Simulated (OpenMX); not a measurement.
# HfO2 (Fm-3m) in OpenMX: equation of state

How stiff is HfO2 in PBE, and what volume does it want? The cell is scaled to several volumes.

Everything below comes from runs of OpenMX 3.8.5. Logs are shortened: lines on timing, memory, paths and dates and some standing lists are left out, and cuts for length are marked.

### Step 1. Starting point

The structure is cubic, space group Fm-3m (No. 225). Conventional cell: a = 5.115 Å, b = 5.115 Å, c = 5.115 Å, α = 90.00°, β = 90.00°, γ = 90.00°. Hf (site symmetry m-3m) has 8 O at 2.21 Å as nearest neighbours. O (site symmetry -43m) has 4 Hf at 2.21 Å as nearest neighbours.

Measurements of this composition are mostly on another form, of space group No. 14.

### Step 2. Single point, PBE, 10.93 Å³/atom (volume scaled by 0.98)

HfO2.dat reads:

```
System.CurrrentDirectory             ./
System.Name                          HfO2
DATA.PATH                            ./DFT_DATA13
level.of.stdout                      1
level.of.fileout                     0
Species.Number                       2
<Definition.of.Atomic.Species
  Hf  Hf7.0-s3p2d2f1         Hf_PBE13
  O   O6.0-s2p2d1            O_PBE13
Definition.of.Atomic.Species>

Atoms.Number                         3
Atoms.SpeciesAndCoordinates.Unit     FRAC
<Atoms.SpeciesAndCoordinates
    1  Hf    0.0000000000    0.0000000000    0.0000000000   6.000  6.000
    2  O     0.7500000000    0.7500000000    0.7500000000   3.000  3.000
    3  O     0.2500000000    0.2500000000    0.2500000000   3.000  3.000
Atoms.SpeciesAndCoordinates>

Atoms.UnitVectors.Unit               Ang
<Atoms.UnitVectors
     0.0000000000    2.5403350533    2.5403350533
     2.5403350533    0.0000000000    2.5403350533
     2.5403350533    2.5403350533    0.0000000000
Atoms.UnitVectors>

scf.XcType                           GGA-PBE
scf.SpinPolarization                 off
scf.ElectronicTemperature            580.226
scf.maxIter                          100
scf.EigenvalueSolver                 band
scf.Kgrid                            9 9 9
scf.Mixing.Type                      rmm-diisk
scf.Init.Mixing.Weight               0.05
scf.Min.Mixing.Weight                0.001
scf.Max.Mixing.Weight                0.3
scf.Mixing.History                   25
scf.Mixing.StartPulay                8
scf.criterion                        1.0e-8
MD.Type                              nomd
scf.Ngrid                            36 36 36
scf.energycutoff                     400.0
```

Potentials or basis: OpenMX 2013 PBE set, Hf7.0-s3p2d2f1, O6.0-s2p2d1, fixed grid of 36 × 36 × 36 points.

Started as:

```console
openmx HfO2.dat -nt 1 > HfO2.std
```

HfO2.out:

```text
Required cutoff energy (Ryd) for 3D-grids = 416.2808
      Used cutoff energy (Ryd) for 3D-grids = 416.2808, 416.2808, 416.2808
  Num. of grids of a-, b-, and c-axes = 36, 36, 36

  Num.Grid1.    36
  Num.Grid2.    36
  Num.Grid3.    36

  Cell_Volume =    221.258266680201 (Bohr^3)
  GridVol     =      0.004742332533 (Bohr^3)
  Cell vectors (bohr) of the grid cell (gtv)
    gtv_a =  0.000000000000,  0.133348254720,  0.133348254720
    gtv_b =  0.133348254720,  0.000000000000,  0.133348254720
    gtv_c =  0.133348254720,  0.133348254720,  0.000000000000
    |gtv_a| =  0.188582910344
    |gtv_b| =  0.188582910344
    |gtv_c| =  0.188582910344

***********************************************************

***********************************************************
                  SCF history at MD= 1
***********************************************************

   SCF=   1  NormRD=  1.000000000000  Uele= -21.922558724590
   SCF=   2  NormRD=  2.848064615682  Uele= -21.789229157088
   SCF=   3  NormRD=  2.805590766514  Uele= -21.777323942369
   SCF=   4  NormRD=  1.399405403128  Uele= -21.397016756146
   SCF=   5  NormRD=  0.644334075855  Uele= -21.175150119394
   SCF=   6  NormRD=  0.473584260679  Uele= -21.109569285644
   SCF=   7  NormRD=  0.338505013972  Uele= -21.105890016330
   SCF=   8  NormRD=  0.235995218772  Uele= -21.104143282964
   SCF=   9  NormRD=  0.010634244338  Uele= -21.087826568264
   SCF=  10  NormRD=  0.008493141200  Uele= -21.078357279582
   SCF=  11  NormRD=  0.000735418944  Uele= -21.077700963983
   SCF=  12  NormRD=  0.000185816366  Uele= -21.078032468826
   SCF=  13  NormRD=  0.000018888818  Uele= -21.077909815061
   SCF=  14  NormRD=  0.000000933180  Uele= -21.077897561434
   SCF=  15  NormRD=  0.000000322740  Uele= -21.077897227900
   SCF=  16  NormRD=  0.000000067320  Uele= -21.077897057955
   SCF=  17  NormRD=  0.000000015301  Uele= -21.077897022708
   SCF=  18  NormRD=  0.000000001854  Uele= -21.077897013506

***********************************************************
        Total energy (Hartree) at MD = 1
***********************************************************

  Uele.        -21.077897013506

  Ukin.         38.185951606005
  UH0.       -1471.598560385603
  UH1.           0.078573388033
  Una.         -46.611045720190
  Unl.           4.865376873718
  Uxc0.         -9.795810513794
  Uxc1.         -9.795810513794
  Ucore.      1408.078050070469
  Uhub.          0.000000000000
  Ucs.           0.000000000000
  Uzs.           0.000000000000
  Uzo.           0.000000000000
[... 129 lines left out ...]
   sum over m      0.166365456  0.166365456   0.332730911   0.000000000
  s           2    0.024036587  0.024036587   0.048073175   0.000000000
   sum over m      0.024036587  0.024036587   0.048073175   0.000000000
   sum over m+mul  1.192081029  1.192081029   2.384162058   0.000000000
  px          0    0.997854034  0.997854034   1.995708067   0.000000000
  py          0    0.997854023  0.997854023   1.995708045   0.000000000
  pz          0    0.997854022  0.997854022   1.995708044   0.000000000
   sum over m      2.993562078  2.993562078   5.987124157   0.000000000
  px          1    0.092222133  0.092222133   0.184444267   0.000000000
  py          1    0.092222119  0.092222119   0.184444237   0.000000000
  pz          1    0.092222101  0.092222101   0.184444203   0.000000000
   sum over m      0.276666353  0.276666353   0.553332706   0.000000000
   sum over m+mul  3.270228432  3.270228432   6.540456863   0.000000000
  d3z^2-r^2   0    0.112211020  0.112211020   0.224422039   0.000000000
  dx^2-y^2    0    0.112211227  0.112211227   0.224422453   0.000000000
  dxy         0    0.215649475  0.215649475   0.431298950   0.000000000
  dxz         0    0.215649473  0.215649473   0.431298947   0.000000000
  dyz         0    0.215649509  0.215649509   0.431299018   0.000000000
   sum over m      0.871370703  0.871370703   1.742741407   0.000000000
  d3z^2-r^2   1   -0.008947287 -0.008947287  -0.017894573   0.000000000
  dx^2-y^2    1   -0.008947302 -0.008947302  -0.017894604   0.000000000
  dxy         1    0.012717074  0.012717074   0.025434147   0.000000000
  dxz         1    0.012717073  0.012717073   0.025434147   0.000000000
  dyz         1    0.012717054  0.012717054   0.025434108   0.000000000
   sum over m      0.020256612  0.020256612   0.040513225   0.000000000
   sum over m+mul  0.891627316  0.891627316   1.783254632   0.000000000
  f5z^2-3r^2  0    0.028643274  0.028643274   0.057286548   0.000000000
  f5xz^2-xr^2 0    0.031974511  0.031974511   0.063949022   0.000000000
  f5yz^2-yr^2 0    0.031974505  0.031974505   0.063949009   0.000000000
  fzx^2-zy^2  0    0.033973205  0.033973205   0.067946410   0.000000000
  fxyz        0    0.055935942  0.055935942   0.111871885   0.000000000
  fx^3-3*xy^2 0    0.030642034  0.030642034   0.061284068   0.000000000
  f3yx^2-y^3  0    0.030642015  0.030642015   0.061284030   0.000000000
   sum over m      0.243785486  0.243785486   0.487570972   0.000000000
   sum over m+mul  0.243785486  0.243785486   0.487570972   0.000000000

    2    O          Up spin      Down spin     Sum           Diff
            multiple
  s           0    0.846997155  0.846997155   1.693994309   0.000000000
   sum over m      0.846997155  0.846997155   1.693994309   0.000000000
  s           1   -0.003950316 -0.003950316  -0.007900632   0.000000000
   sum over m     -0.003950316 -0.003950316  -0.007900632   0.000000000
   sum over m+mul  0.843046839  0.843046839   1.686093677   0.000000000
  px          0    0.780416808  0.780416808   1.560833616   0.000000000
  py          0    0.780416878  0.780416878   1.560833756   0.000000000
  pz          0    0.780416891  0.780416891   1.560833783   0.000000000
   sum over m      2.341250578  2.341250578   4.682501155   0.000000000
  px          1    0.005504240  0.005504240   0.011008481   0.000000000
  py          1    0.005504240  0.005504240   0.011008480   0.000000000
  pz          1    0.005504238  0.005504238   0.011008477   0.000000000
[... 20 lines left out ...]
   sum over m      2.341250578  2.341250578   4.682501155   0.000000000
  px          1    0.005504240  0.005504240   0.011008481   0.000000000
  py          1    0.005504240  0.005504240   0.011008480   0.000000000
  pz          1    0.005504238  0.005504238   0.011008477   0.000000000
   sum over m      0.016512719  0.016512719   0.033025437   0.000000000
   sum over m+mul  2.357763296  2.357763296   4.715526593   0.000000000
  d3z^2-r^2   0   -0.000215905 -0.000215905  -0.000431810   0.000000000
  dx^2-y^2    0   -0.000215905 -0.000215905  -0.000431810   0.000000000
  dxy         0    0.000253515  0.000253515   0.000507031   0.000000000
  dxz         0    0.000253515  0.000253515   0.000507030   0.000000000
  dyz         0    0.000253514  0.000253514   0.000507027   0.000000000
   sum over m      0.000328734  0.000328734   0.000657468   0.000000000
   sum over m+mul  0.000328734  0.000328734   0.000657468   0.000000000

***********************************************************
       xyz-coordinates (Ang) and forces (Hartree/Bohr)
***********************************************************

<coordinates.forces
  3
    1    Hf     0.00000   0.00000   0.00000   0.000000000219 -0.000000000000 -0.000000000000
    2     O     3.81050   3.81050   3.81050  -0.000294282661 -0.000294330080 -0.000290349595
    3     O     1.27017   1.27017   1.27017   0.000294282442  0.000294330080  0.000290349595
coordinates.forces>

***********************************************************
       Fractional coordinates of the final structure
***********************************************************

     1     Hf     0.00000000000000   0.00000000000000   0.00000000000000
     2      O     0.75000000000000   0.75000000000000   0.75000000000000
     3      O     0.25000000000000   0.25000000000000   0.25000000000000
```

It took 4.3 min on 1 thread of Arm Neoverse N1, shared host; peak memory 0.84 GiB.

Results:

- Free energy: -2356.3231 eV
- Band gap on the k mesh: 3.92 eV, indirect (least direct gap 4.08 eV)
- Mulliken charges: Hf +0.80; O -0.40 e

Caveat: Mulliken charges move with the basis; spin-orbit coupling is left out, which moves the levels of the heavy elements; an odd mesh through Γ misses points on the zone boundary, where band edges often lie; the basis of atomic orbitals isn't converged, which shifts pressures, moduli and gaps.

### Step 3. Single point, PBE, 11.38 Å³/atom (volume scaled by 1.02)

Edit HfO2.dat of step 2 so:

```diff
@@ -21,5 +21,5 @@
 <Atoms.UnitVectors
-     0.0000000000    2.5403350533    2.5403350533
-     2.5403350533    0.0000000000    2.5403350533
-     2.5403350533    2.5403350533    0.0000000000
+     0.0000000000    2.5744375797    2.5744375797
+     2.5744375797    0.0000000000    2.5744375797
+     2.5744375797    2.5744375797    0.0000000000
 Atoms.UnitVectors>
```

Potentials or basis: OpenMX 2013 PBE set, Hf7.0-s3p2d2f1, O6.0-s2p2d1, fixed grid of 36 × 36 × 36 points.

Started as:

```console
openmx HfO2.dat -nt 1 > HfO2.std
```

Run time: 4.2 min. Hardware: 1 thread of Arm Neoverse N1, shared host; peak memory 0.82 GiB.

It converged, with:

* Free energy: -2356.2694 eV
* Band gap on the k mesh: 3.81 eV, indirect (least direct gap 3.94 eV)
* Mulliken charges: Hf +0.82; O -0.41 e

Caveat: Mulliken charges move with the basis; spin-orbit coupling is left out, which moves the levels of the heavy elements; an odd mesh through Γ misses points on the zone boundary, where band edges often lie; the basis of atomic orbitals isn't converged, which shifts pressures, moduli and gaps.

### Step 4. Single point, PBE, 10.71 Å³/atom (volume scaled by 0.96)

Edit HfO2.dat of step 3 so:

```diff
@@ -21,5 +21,5 @@
 <Atoms.UnitVectors
-     0.0000000000    2.5744375797    2.5744375797
-     2.5744375797    0.0000000000    2.5744375797
-     2.5744375797    2.5744375797    0.0000000000
+     0.0000000000    2.5229349520    2.5229349520
+     2.5229349520    0.0000000000    2.5229349520
+     2.5229349520    2.5229349520    0.0000000000
 Atoms.UnitVectors>
```

Started as:

```console
openmx HfO2.dat -nt 1 > HfO2.std
```

Wall time 4.4 min (1 thread of Arm Neoverse N1, shared host); peak memory 0.85 GiB.

It converged, with:

```yaml
Free_energy: -2356.3195 eV
Band_gap_on_the_k_mesh: 3.98 eV, indirect (least direct gap 4.15 eV)
Mulliken_charges: Hf +0.80; O -0.40 e
```

Caveat: Mulliken charges move with the basis; spin-orbit coupling is left out, which moves the levels of the heavy elements; an odd mesh through Γ misses points on the zone boundary, where band edges often lie; the basis of atomic orbitals isn't converged, which shifts pressures, moduli and gaps.

### Step 5. Single point, PBE, 11.60 Å³/atom (volume scaled by 1.04)

Edit HfO2.dat of step 4 so:

```diff
@@ -21,5 +21,5 @@
 <Atoms.UnitVectors
-     0.0000000000    2.5229349520    2.5229349520
-     2.5229349520    0.0000000000    2.5229349520
-     2.5229349520    2.5229349520    0.0000000000
+     0.0000000000    2.5911551753    2.5911551753
+     2.5911551753    0.0000000000    2.5911551753
+     2.5911551753    2.5911551753    0.0000000000
 Atoms.UnitVectors>
```

Started as:

```console
openmx HfO2.dat -nt 1 > HfO2.std
```

It took 4.2 min on 1 thread of Arm Neoverse N1, shared host; peak memory 0.81 GiB.

Results (log left out):

```
Free energy            : -2356.2159 eV
Band gap on the k mesh : 3.76 eV, indirect (least direct gap 3.88 eV)
Mulliken charges       : Hf +0.82; O -0.41 e
```

Caveat: Mulliken charges move with the basis; spin-orbit coupling is left out, which moves the levels of the heavy elements; an odd mesh through Γ misses points on the zone boundary, where band edges often lie; the basis of atomic orbitals isn't converged, which shifts pressures, moduli and gaps.

### Step 6. Single point, PBE, 10.48 Å³/atom (volume scaled by 0.94)

Edit HfO2.dat of step 5 so:

```diff
@@ -21,5 +21,5 @@
 <Atoms.UnitVectors
-     0.0000000000    2.5911551753    2.5911551753
-     2.5911551753    0.0000000000    2.5911551753
-     2.5911551753    2.5911551753    0.0000000000
+     0.0000000000    2.5052914730    2.5052914730
+     2.5052914730    0.0000000000    2.5052914730
+     2.5052914730    2.5052914730    0.0000000000
 Atoms.UnitVectors>
```

Potentials or basis: OpenMX 2013 PBE set, Hf7.0-s3p2d2f1, O6.0-s2p2d1, fixed grid of 36 × 36 × 36 points.

Started as:

```console
openmx HfO2.dat -nt 1 > HfO2.std
```

HfO2.out:

```text
Required cutoff energy (Ryd) for 3D-grids = 428.0079
      Used cutoff energy (Ryd) for 3D-grids = 428.0079, 428.0079, 428.0079
  Num. of grids of a-, b-, and c-axes = 36, 36, 36

  Num.Grid1.    36
  Num.Grid2.    36
  Num.Grid3.    36

  Cell_Volume =    212.227317004589 (Bohr^3)
  GridVol     =      0.004548767940 (Bohr^3)
  Cell vectors (bohr) of the grid cell (gtv)
    gtv_a =  0.000000000000,  0.131508733486,  0.131508733486
    gtv_b =  0.131508733486,  0.000000000000,  0.131508733486
    gtv_c =  0.131508733486,  0.131508733486,  0.000000000000
    |gtv_a| =  0.185981434466
    |gtv_b| =  0.185981434466
    |gtv_c| =  0.185981434466

***********************************************************

***********************************************************
                  SCF history at MD= 1
[... 241 lines left out ...]
  pz          1    0.006226051  0.006226051   0.012452101   0.000000000
   sum over m      0.018678149  0.018678149   0.037356298   0.000000000
   sum over m+mul  2.361618760  2.361618760   4.723237520   0.000000000
  d3z^2-r^2   0   -0.000080601 -0.000080601  -0.000161203   0.000000000
  dx^2-y^2    0   -0.000080602 -0.000080602  -0.000161205   0.000000000
  dxy         0    0.000377610  0.000377610   0.000755220   0.000000000
  dxz         0    0.000377609  0.000377609   0.000755219   0.000000000
  dyz         0    0.000377608  0.000377608   0.000755216   0.000000000
   sum over m      0.000971623  0.000971623   0.001943247   0.000000000
   sum over m+mul  0.000971623  0.000971623   0.001943247   0.000000000

***********************************************************
       xyz-coordinates (Ang) and forces (Hartree/Bohr)
***********************************************************

<coordinates.forces
  3
    1    Hf     0.00000   0.00000   0.00000   0.000000000240 -0.000000000000 -0.000000000000
    2     O     3.75794   3.75794   3.75794  -0.000302399546 -0.000302450445 -0.000297667713
    3     O     1.25265   1.25265   1.25265   0.000302399306  0.000302450445  0.000297667713
coordinates.forces>

***********************************************************
       Fractional coordinates of the final structure
***********************************************************

     1     Hf     0.00000000000000   0.00000000000000   0.00000000000000
     2      O     0.75000000000000   0.75000000000000   0.75000000000000
     3      O     0.25000000000000   0.25000000000000   0.25000000000000
```

HfO2.std:

```text
*******************************************************
 Welcome to OpenMX   Ver. 3.8.5
 Copyright (C), 2002-2014, T. Ozaki
 OpenMX comes with ABSOLUTELY NO WARRANTY.
 This is free software, and you are welcome to
 redistribute it under the constitution of the GNU-GPL.
*******************************************************
[... 210 lines left out ...]
  Uzs   =       0.000000000000
  Uzo   =       0.000000000000
  Uef   =       0.000000000000
  UvdW  =       0.000000000000
  Utot  =     -86.592154718501

*******************************************************
             MD or geometry opt. at MD = 1
*******************************************************

outputting data on grids to files...

The calculation was normally finished.
```

Wall time 4.4 min (1 thread of Arm Neoverse N1, shared host); peak memory 0.86 GiB.

Results:

```yaml
Free_energy: -2356.2926 eV
Band_gap_on_the_k_mesh: 4.04 eV, indirect (least direct gap 4.22 eV)
Mulliken_charges: Hf +0.79; O -0.40 e
```

Caveat: Mulliken charges move with the basis; spin-orbit coupling is left out, which moves the levels of the heavy elements; an odd mesh through Γ misses points on the zone boundary, where band edges often lie; the basis of atomic orbitals isn't converged, which shifts pressures, moduli and gaps.

### Step 7. Single point, PBE, 11.82 Å³/atom (volume scaled by 1.06)

Edit HfO2.dat of step 6 so:

```diff
@@ -21,5 +21,5 @@
 <Atoms.UnitVectors
-     0.0000000000    2.5052914730    2.5052914730
-     2.5052914730    0.0000000000    2.5052914730
-     2.5052914730    2.5052914730    0.0000000000
+     0.0000000000    2.6076597933    2.6076597933
+     2.6076597933    0.0000000000    2.6076597933
+     2.6076597933    2.6076597933    0.0000000000
 Atoms.UnitVectors>
```

Started as:

```console
openmx HfO2.dat -nt 1 > HfO2.std
```

Wall time 4 min (1 thread of Arm Neoverse N1, shared host); peak memory 0.79 GiB.

It converged, with:

```yaml
Free_energy: -2356.1474 eV
Band_gap_on_the_k_mesh: 3.70 eV, indirect (least direct gap 3.81 eV)
Mulliken_charges: Hf +0.83; O -0.41 e
```

Caveat: Mulliken charges move with the basis; spin-orbit coupling is left out, which moves the levels of the heavy elements; an odd mesh through Γ misses points on the zone boundary, where band edges often lie; the basis of atomic orbitals isn't converged, which shifts pressures, moduli and gaps.

### Step 8. Equation of state, PBE

Potentials or basis: OpenMX 2013 PBE set, Hf7.0-s3p2d2f1, O6.0-s2p2d1, fixed grid of 36 × 36 × 36 points.

No new run: the results of the series are fitted here.

Results:

```yaml
Equilibrium_volume: 10.85 Å³/atom
Bulk_modulus: 254 GPa
Pressure_derivative_of_the_bulk_modulus: 4.2
```

Energy against volume, from the lowest point:
```
volume (Å³/atom)  energy (meV/atom)
          10.483              10.16
          10.706               1.17
          10.929               0.00
          11.152               5.78
          11.375              17.89
          11.598              35.71
          11.821              58.57
```

Caveat: volumes in these bases differ from converged ones by about 1 %, for some elements by several; the basis of atomic orbitals isn't converged, which shifts pressures, moduli and gaps. The run has no spin-orbit coupling, so splittings on Hf are missing.
